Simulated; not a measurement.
**Two inputs for LaRhO3**

Cell: a computed structure from the Materials Project (it need not be an observed phase), ions relaxed with PBE at fixed cell.

Space group Pnma (No. 62); a = 5.7616, b = 7.9019, c = 5.5048 Å.

| site | Wyckoff | site symmetry | x | y | z |
| --- | --- | --- | --- | --- | --- |
| La | 4c | .m. | 0.5666 | 0.7500 | 0.4822 |
| Rh | 4b | -1 | 0.0000 | 0.5000 | 0.5000 |
| O9 | 8d | 1 | 0.1983 | 0.4491 | 0.8081 |
| O17 | 4c | .m. | 0.0244 | 0.2500 | 0.3990 |

One atom of each set is listed.

Reference run. The numbers come from a DFT calculation (PBE, plane waves and PAW, scalar-relativistic, 420 eV cutoff, Γ-centred 4×3×4 k-points, Fermi–Dirac smearing 0.02 eV).

Question: The input is changed as follows: `hamiltonian.xc`: pbe → r2scan; `basis.xc_grid`: not typed → 3. What happens to V_zz (10²¹ V/m²) and η?

Answer: 

```
site  V_zz reference  η reference  V_zz changed  η changed
  La           -9.71         0.31         -9.94       0.33
  Rh           -2.34         0.46         -1.84       0.63
  O9           11.43         0.30         11.59       0.28
 O17           11.27         0.46         11.36       0.43
```

The largest change of V_zz is on Rh, from -2.34 to -1.84. In per cent, |V_zz| changes by +2 on La, -21 on Rh, +1 on O (all sites that start above 0.5). Where |V_zz| stays above 0.1, η moves most on Rh, from 0.46 to 0.63. The cutoff that the program takes moves with it, from 420 to 500 eV.

On the reference run: Without spin–orbit coupling (the program notes it for La and Rh) the gradients can shift by some per cent, and by up to a factor of two, as the program warns. With these PAW files V_zz is typically within 2 to 3 % of all-electron values, but misses above 10 % occur on Rh.

Of two timed runs behind this (inputs of 20 atoms), the shorter took 67 s of wall time and the longer 73 s, on one thread of Intel Xeon Platinum 8488C (Sapphire Rapids). Launch command: `dft run input.yaml --threads 1 --pin off --max-ram 3072MiB --backend cpu --events-out ev --progress --plain --runs-dir out`. The hosts were shared, so the times are rough. The program was a development build.
